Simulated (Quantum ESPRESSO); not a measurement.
MnNi3:

```
CELL_PARAMETERS angstrom
3.59300 0.00000 0.00000
0.00000 3.59300 0.00000
0.00000 0.00000 3.59300
ATOMIC_POSITIONS crystal
Ni 0.50000 0.50000 0.00000
Ni 0.50000 0.00000 0.50000
Ni 0.00000 0.50000 0.50000
Mn 0.00000 0.00000 0.00000
```

| Quantity | Value |
| --- | --- |
| Program | Quantum ESPRESSO 7.5 |
| Task | relaxation of cell and atoms |
| Functional | PBEsol |
| Dispersion | rVV10 |
| Potentials or basis | GBRV 1.5 PBEsol |
| Cutoff | 612 eV |
| Density cutoff | 4898 eV |
| k mesh | 3 × 3 × 3 |
| Occupations | fermi-dirac, width 0.05 eV |
| Spin | collinear spin, ferromagnetic start |
| Starting moments | [1.0, 1.0, 1.0, 4.0] μB |

At the start: pressure -19.4 GPa; volume 11.60 Å³/atom.

Q: How do energy, volume and symmetry change on relaxing?

A: Over 5 steps the energy falls by 76.7 meV/atom and the volume is 10.42 Å³/atom (-10.1 %); space group Pm-3m (No. 221, to 0.05 Å); moment 4.43 μB per cell.

The path:
```tsv
step	energy change (eV)	largest force (eV/Å)	pressure (GPa)	volume (Å³)
1	0.0000	0.0000	-19.41	46.38
2	-0.0782	0.0000	-17.28	45.69
3	-0.2976	0.0000	3.97	41.04
4	-0.3073	0.0000	-0.58	41.80
5	-0.3069	0.0000	-0.07	41.70
```

Final structure:
```
Ni Mn
1.0
     3.46768    0.00000    0.00000
     0.00000    3.46768    0.00000
     0.00000    0.00000    3.46768
Ni Mn
3 1
Direct
  0.50000 0.50000 0.00000
  0.50000 0.00000 0.50000
  0.00000 0.50000 0.50000
  0.00000 0.00000 0.00000
```

Caveat: the k mesh is coarse (spacing up to 0.58 Å⁻¹), so the values aren't converged; rVV10's parameter b was fitted to another functional; pairwise dispersion overbinds metals, which lowers pressure and volume.

The Quantum ESPRESSO run behind this (4 atoms in its input) took 2 min of wall time on 2 MPI ranks of Arm Neoverse V1. The host was shared with other jobs.
